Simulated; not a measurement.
## NaWO$_{3}$: do energies and stresses tell the same story?

Computed with DFT PBE+U, scalar-relativistic, plane waves, PAW.

Cutoff 420 eV; k points 10×10×10 on the computed 5-atom cell (Γ-centred); Gaussian smearing, width 0.10 eV; U_eff W 6.20 eV on the d shells (Löwdin-orthogonalised atomic orbitals); no spin polarisation.

Relaxed cell: Pm-3m, a = 3.916 Å, b = 3.916 Å, c = 3.916 Å, α = 90.00°, β = 90.00°, γ = 90.00°, 5 atoms in the primitive cell. Whether it is the stable form of this composition wasn't checked.

Energies at zero smearing and pressures from the stress tensor, at volumes with shape and atoms relaxed:
| V (Å³/atom) | E − E(first) (meV/atom) | P (GPa) |
| --- | --- | --- |
| 10.571 | 0.00 | 34.92 |
| 10.932 | -65.81 | 23.92 |
| 11.292 | -108.83 | 14.61 |
| 11.653 | -132.51 | 6.70 |
| 12.013 | -139.82 | 0.00 |
| 12.373 | -133.20 | -5.69 |
| 12.734 | -114.83 | -10.51 |
| 13.214 | -75.03 | -15.80 |

Problem. Check P = −dE/dV between neighbouring volumes, and get the bulk modulus from the pressures alone.

Solution. With 1 eV/Å³ = 160.2 GPa:
```tsv
middle V (Å³/atom)	−ΔE/ΔV (GPa)	mean P (GPa)
10.752	29.259	29.422
11.112	19.124	19.264
11.472	10.529	10.654
11.833	3.246	3.349
12.193	-2.942	-2.847
12.553	-8.167	-8.101
12.974	-13.270	-13.158
```

The two differ by 0.16 GPa at most. The mean of two end pressures misses the average over a step by about ΔV² P″/12, up to 0.15 GPa here; with that taken off 0.02 GPa remains. Around V = 12.013 Å³/atom, the two neighbours give B = −V ΔP/ΔV = 12.013 × 12.39 / 0.721 = 206.6 GPa, against B0 = 205.4 GPa from the Birch–Murnaghan fit of the energies.

Spin–orbit coupling is left out, which can shift energies with elements as heavy as these. Spin polarisation was left out, and a magnetic state may lie lower.

Symmetry holds off the tilts and polar distortions that many cubic perovskites undergo.

Wall time of the runs with 5 atoms in the input, where recorded: PBE+U single point (8 runs), 8.2 to 68 s each; PBE+U cell relaxation, 21 s. They ran on one thread (processor not recorded). Each time covers all that its run computed. The program was a development build.
